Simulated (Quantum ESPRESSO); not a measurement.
A run of Quantum ESPRESSO 7.5:

The input pw.in:

```
&CONTROL
  calculation = 'scf'
  prefix = 'pwscf'
  outdir = './tmp'
  pseudo_dir = './pseudo'
  tprnfor = .true.
  tstress = .true.
  disk_io = 'low'
/
&SYSTEM
  ibrav = 0
  nat = 2
  ntyp = 2
  ecutwfc = 60
  ecutrho = 440
  nbnd = 16
  occupations = 'smearing'
  smearing = 'mv'
  degauss = 0.01469973
/
&ELECTRONS
  conv_thr = 4d-10
  electron_maxstep = 120
  mixing_beta = 0.5
/
ATOMIC_SPECIES
Rh   102.9055 Rh_ONCV_PBE-1.0.oncvpsp.upf
Al    26.9815 Al.pbe-n-kjpaw_psl.1.0.0.UPF
CELL_PARAMETERS angstrom
   2.9773224700    0.0000000000    0.0000000000
   0.0000000000    2.9773224700    0.0000000000
   0.0000000000    0.0000000000    2.9773224700
ATOMIC_POSITIONS crystal
Rh     0.5000000000    0.5000000000    0.5000000000
Al     0.0000000000    0.0000000000    0.0000000000
K_POINTS automatic
9 9 9 0 0 0
```

The input scf2.in:

```
&CONTROL
  calculation = 'scf'
  prefix = 'pwscf'
  outdir = './tmp'
  pseudo_dir = './pseudo'
  tprnfor = .true.
  tstress = .true.
  disk_io = 'low'
/
&SYSTEM
  ibrav = 0
  nat = 2
  ntyp = 2
  ecutwfc = 60
  ecutrho = 440
  nbnd = 16
  occupations = 'smearing'
  smearing = 'mv'
  degauss = 0.01469973
/
&ELECTRONS
  conv_thr = 1d-13
  electron_maxstep = 120
  mixing_beta = 0.5
  startingpot = 'file'
  startingwfc = 'file'
/
ATOMIC_SPECIES
Rh   102.9055 Rh_ONCV_PBE-1.0.oncvpsp.upf
Al    26.9815 Al.pbe-n-kjpaw_psl.1.0.0.UPF
CELL_PARAMETERS angstrom
   2.9773224700    0.0000000000    0.0000000000
   0.0000000000    2.9773224700    0.0000000000
   0.0000000000    0.0000000000    2.9773224700
ATOMIC_POSITIONS crystal
Rh     0.5000000000    0.5000000000    0.5000000000
Al     0.0000000000    0.0000000000    0.0000000000
K_POINTS automatic
9 9 9 0 0 0
```

File ph.in:

```
phonons of AlRh
&INPUTPH
  prefix = 'pwscf'
  outdir = './tmp'
  tr2_ph = 1d-18
  fildyn = 'dyn'
  niter_ph = 90
  alpha_mix(1) = 0.4
/
0.0000000000 0.0000000000 0.0000000000
```

dynmat.in

```
&INPUT
  fildyn = 'dyn'
  asr = 'crystal'
  filout = 'dynmat.disp'
  fileig = 'dynmat.eig'
/
```

Potentials or basis: SSSP 1.3 efficiency PBE.

Command:

```bash
$ OMP_NUM_THREADS=1 pw.x -in pw.in > pw.out
$ OMP_NUM_THREADS=1 pw.x -in scf2.in > scf2.out
$ OMP_NUM_THREADS=1 ph.x -in ph.in > ph.out
$ OMP_NUM_THREADS=1 dynmat.x -in dynmat.in > dynmat.out
```

Hardware: 1 thread of Arm Neoverse V2, on a shared host.

Problem. Estimate the wall time of this run.

Solution. Wall time 3.2 min on 1 thread of Arm Neoverse V2 (shared host), peak memory 0.14 GiB. Counts: scf iterations 12, k pools 1, bands 16, k points 35, g dense 27633.
